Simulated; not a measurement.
WN2 (P-6m2) from a database structure, relaxed with r2SCAN: it is hexagonal, P-6m2 (No. 187); conventional cell a = 2.910 Å, c = 3.893 Å, 9.52 Å³ an atom. W is surrounded by 6 N at 2.09 Å and 6 W at 2.91 Å; N is surrounded by 1 N at 1.42 Å and 3 W at 2.09 Å. One-shot G0W0@PBE on a 6×6×4 mesh (contour deformation, no spin-orbit coupling), from a PBE gap of 1.278 eV over the mesh points (the G0W0 gap is indirect on the mesh); the number N of bands summed and the screening cutoff rise together. No spin polarisation and no zero-point or thermal motion.

```tsv
N	cutoff (eV)	1000/N	G0W0 gap (eV)
58	80	17.241	1.436
119	140	8.403	1.515
```

**Lay a straight line in 1000/N through these rows.** The slope is -0.0089 eV per unit of 1000/N and the intercept 1.590 eV.

**Predict the gap at N = 209 (210 eV).** 1.590 + (-0.0089) × 4.785 = 1.547 eV; the run gives 1.558 eV, +0.011 eV from the line.

**With that run's result added, what limit do the last two rows suggest?** Their slope is (1.558 − 1.515)/(4.785 − 8.403) = -0.0119, which meets 1/N = 0 at 1.61 eV, against 1.590 eV from the first line. The slope steepens, so 1/N isn't yet asymptotic and the true limit probably lies higher still; the k mesh isn't extrapolated.

Spin-orbit coupling is left out, which matters wherever the heavy atoms make up the band edges.

Timing: 3 timed runs behind this (inputs of 3 atoms) needed 16 s to 3.1 min of wall time each, on 2 threads of Arm Neoverse V1. Launch command: `dft run input.yaml --threads 2 --pin off --max-ram 3686MiB --backend cpu --events-out ev --progress --plain --runs-dir out`. The hosts were shared with other jobs. The program was a development build.
